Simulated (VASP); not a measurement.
Crystal: GaP.

```
Ga P
1.0
     3.84172    0.00000    0.00000
    -1.92086    3.32703    0.00000
     0.00000    0.00000    6.33293
Ga P
2 2
Direct
  0.33333 0.66667 0.00005
  0.66667 0.33333 0.50005
  0.33333 0.66667 0.37395
  0.66667 0.33333 0.87395
```

Measurements of this composition are mostly on another form, of space group No. 216.

| Quantity | Value |
| --- | --- |
| Program | VASP 6.6.1 |
| Task | relaxation of cell and atoms |
| Functional | revPBE |
| Potentials or basis | VASP PAW PBE potentials, release 64 (Ga_d, P) |
| Cutoff | 600 eV |
| k mesh | 8 × 8 × 4 |
| Occupations | fermi-dirac, width 0.05 eV |
| Spin | no spin polarisation |

At the start: pressure 3.8 GPa; volume 20.24 Å³/atom.

Task: How do energy, volume and symmetry change on relaxing?

Result: Over 5 steps the energy falls by 11.9 meV/atom and the volume is 21.24 Å³/atom (+5.0 %); space group P6_3mc (No. 186, to 0.05 Å).

Step by step:
```
step  energy change (eV)  largest force (eV/Å)  pressure (GPa)  volume (Å³)
   1              0.0000                0.0033            3.82        80.94
   2             -0.0398                0.0233           -1.41        86.74
   3             -0.0475                0.0163           -0.04        85.03
   4             -0.0475                0.0160            0.10        84.94
   5             -0.0475                0.0050            0.02        84.95
```

Final structure:
```
Ga P
1.0
     3.90484    0.00000    0.00000
    -1.95242    3.38169    0.00000
     0.00000    0.00000    6.43328
Ga P
2 2
Direct
  0.33333 0.66667 0.99996
  0.66667 0.33333 0.49996
  0.33333 0.66667 0.37404
  0.66667 0.33333 0.87404
```

Caveat: the PAW data sets were made with another functional, which shifts forces and pressure a little.

Timing: the revPBE cell relaxation behind this (4 atoms in its input) took 1.9 min on one MPI rank of Intel Xeon Platinum 8559C (Emerald Rapids). The command was `mpirun -np 1 vasp_std > vasp.out`. The host was shared, so the time is rough.
